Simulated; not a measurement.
**GaNi: changes ranked by their effect on the pressure**

```xyz
2
Lattice="2.8776 0.0000 0.0000 0.0000 2.8776 0.0000 0.0000 0.0000 2.8776" Properties=species:S:1:pos:R:3 pbc="T T T"
Ga    0.0000    0.0000    0.0000
Ni    1.4388    1.4388    1.4388
```

Atom numbers follow the list: Ga1, Ni2.

The conventional cell has a = 2.878 Å, b = 2.878 Å, c = 2.878 Å, α = 90.00°, β = 90.00°, γ = 90.00°. Ga (atom 1) has 8 Ni at 2.49 Å as nearest neighbours. Ni (atom 2) is surrounded by 8 Ga at 2.49 Å.

Structure from Materials Project entry mp-1941 (possibly hypothetical), not relaxed further.

Spin polarisation is left out, and whether a magnetic state lies lower isn't shown here.

Theory: DFT, PBE, all-electron LAPW, scalar-relativistic.

Numerical set-up: a Γ-centred 14×14×14 k mesh, Fermi–Dirac smearing of 0.05 eV, basis error target 0.25 meV/atom, no spin polarisation.

In this reference run the pressure is 7.2 GPa (positive in compression). Each change below is made alone, on the same k mesh, with fractional coordinates held unless an atom is moved; x, y and z are the Cartesian axes.

(1) One change shifts the pressure by +4.0 GPa. Which?
A. functional r2scan
B. no relativity
C. spin-orbit coupling on
D. volume scaled by 1.02
E. functional lda
F. volume scaled by 0.98

Results:

(1) F. The others give: no relativity, +2.8 GPa; functional r2scan, -7.2 GPa; functional lda, -13.9 GPa; spin-orbit coupling on, 0.0 GPa; volume scaled by 1.02, -3.5 GPa.

Cost: 7 timed runs behind this (inputs of 2 atoms) took 17 s to 2.4 min of wall time each (median 37 s), on one thread of Arm Neoverse V1 (where recorded). Some hosts were shared with other jobs. The program was a development build.
